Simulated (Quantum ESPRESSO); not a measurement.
## Nd2O3 in Quantum ESPRESSO: convergence with k mesh

Nd2O3:

```xyz
5
Lattice="3.8472 0.0000 0.0000 -1.9236 3.3317 0.0000 0.0000 0.0000 6.0204" Properties=species:S:1:pos:R:3 pbc="T T T"
Nd    0.0000    2.2212    1.4922
Nd    1.9236    1.1106    4.5282
O     0.0000    0.0000    0.0000
O     0.0000    2.2212    3.8841
O     1.9236    1.1106    2.1363
```

The cell is a database's computed one.

* Program: Quantum ESPRESSO 7.5
* Task: single point
* Functional: PBEsol
* Potentials or basis: JTH 2.0 LDA
* Cutoff: 680 eV
* Density cutoff: 4082 eV
* k mesh: 1 × 1 × 1
* Occupations: fermi-dirac, width 0.05 eV
* Spin: collinear spin, ferromagnetic start
* Starting moments: [3.0, 3.0, 0.0, 0.0, 0.0] μB

These are the settings of the first run; the series varies k mesh, with any setting tied to it.

Hardware: 1 thread of Arm Neoverse V1 (shared host).

**Question.** The values tried are 1 × 1 × 1, 2 × 2 × 1, 2 × 2 × 2, 3 × 3 × 2, 4 × 4 × 3, 5 × 5 × 4, 6 × 6 × 4, loosest first. From which on does the pressure stay within 0.1 GPa of the tightest run that finished?

**Answer.** From 3 × 3 × 2 on.

```csv
k mesh,"energy less the tightest run, at zero smearing (meV/atom)",pressure (GPa),largest force (eV/Å),absolute moment (μB),SCF cycles,CPU time (s),peak memory (GiB)
1 × 1 × 1,-456.90,-20.94,1.483,6.55,22,140,0.5
2 × 2 × 1,116.23,-4.73,0.328,6.44,29,200,0.5
2 × 2 × 2,39.03,-6.43,0.140,6.49,30,230,0.5
3 × 3 × 2,-0.94,-7.33,0.067,6.45,31,260,0.51
4 × 4 × 3,0.00,-7.27,0.053,6.45,32,310,0.53
5 × 5 × 4,timed out after 380 s,-,-,-,-,-,-
6 × 6 × 4,timed out after 380 s,-,-,-,-,-,-
```

Against the tightest run, the energy stays within 1 meV/atom from 3 × 3 × 2 on; the absolute moment stays within 0.02 μB from 3 × 3 × 2 on. Not settled before the last step: the largest force (to 0.005 eV/Å). Meshes of other sizes hit other points, so gaps and Fermi surfaces needn't settle smoothly. The tightest run that finished is the yardstick and may itself not be fully converged.

Caveat, for the tightest run too: the k mesh is coarse (spacing up to 0.47 Å⁻¹), so the values aren't converged; the potentials were made for another functional, which shifts forces and pressure; the magnetic or orbital state may not be the lowest; spin-orbit coupling is left out, which moves the levels of the heavy elements; without U or exact exchange the f levels are misplaced, which can close gaps and shift moments and volumes. The state reached can hang on the start; a lower one may exist.
